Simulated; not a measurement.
Wanted: the native input for a run.

| Property | Result |
| --- | --- |
| Task | band structure |
| Functional | PBEsol |
| Potentials or basis | built-in PAW |
| Cutoff | 420 eV (not typed: the program's choice for these potentials) |
| k mesh | 8 × 8 × 5 |
| Occupations | fermi-dirac, width 0.05 eV |
| Spin | collinear spin, ferromagnetic start |
| Starting moments | [0.0, 0.0, 1.0] μB |
| Path | [["G", "M", "K", "G", "A", "L", "H", "A"], ["L", "M"], ["K", "H"]] |
| Points for each segment of the path | 14 |

NiTe2 (Melonite):

```
Te Ni
1.0
     3.86100    0.00000    0.00000
    -1.93050    3.34372    0.00000
     0.00000    0.00000    5.29700
Te Ni
2 1
Direct
  0.66667 0.33333 0.75000
  0.33333 0.66667 0.25000
  0.00000 0.00000 0.00000
```

The input as run:

input.yaml

```yaml
crystal:
  lattice:
    - [3.861, 0.0, 0.0]
    - [-1.9305, 3.343724084, 0.0]
    - [0.0, 0.0, 5.297]
  atoms:
    - { symbol: Te, position: [0.6666666667, 0.3333333333, 0.75] }
    - { symbol: Te, position: [0.3333333333, 0.6666666667, 0.25] }
    - { symbol: Ni, position: [0.0, 0.0, 0.0], spin: 1.0 }
hamiltonian:
  xc: pbesol
  pseudopotentials: { kind: paw }
magnetization:
  spin_polarized: true
kpoints:
  mp_grid: { grid: [8, 8, 5] }
  band_path:
    path:
      - [[0.0, 0.0, 0.0], [0.5, 0.0, 0.0], [0.3333333333, 0.3333333333, 0.0], [0.0, 0.0, 0.0], [0.0, 0.0, 0.5], [0.5, 0.0, 0.5], [0.3333333333, 0.3333333333, 0.5], [0.0, 0.0, 0.5]]
      - [[0.5, 0.0, 0.5], [0.5, 0.0, 0.0]]
      - [[0.3333333333, 0.3333333333, 0.0], [0.3333333333, 0.3333333333, 0.5]]
    npoints: 14
scf:
  occupations: { method: fermi_dirac, width: 0.05 }
  n_extra_bands: 7
output:
  forces: true
  stress: true
  eigenvalues: true
  fatbands: true
  write_density: true
  write_potential: true
  elf: true
  volumetric_format: npy
```

Potentials or basis: built-in PAW.

Command:

```console
$ dft run input.yaml --threads 2 --pin off --max-ram 5632MiB --backend cpu --events-out ev --progress --plain --runs-dir out
```

It gave:

* Pressure: -3.1 GPa
* Largest force: 0.221 eV/Å
* Band gap on the k mesh: none (metal or under the smearing width)
* Net moment: 0.00 μB per cell
* Absolute moment: 0.00 μB per cell

Caveat: spin-orbit coupling is left out, which moves the levels of the heavy elements; the PAW data sets come from PBE, with cores solved anew for the run's functional, which leaves a small shift of forces and pressure; the starting moments weren't kept.

Run time: 12 s on 2 threads of Intel(R) Xeon(R) Platinum 8488C (Sapphire Rapids), on a shared host, peak memory 0.57 GiB.
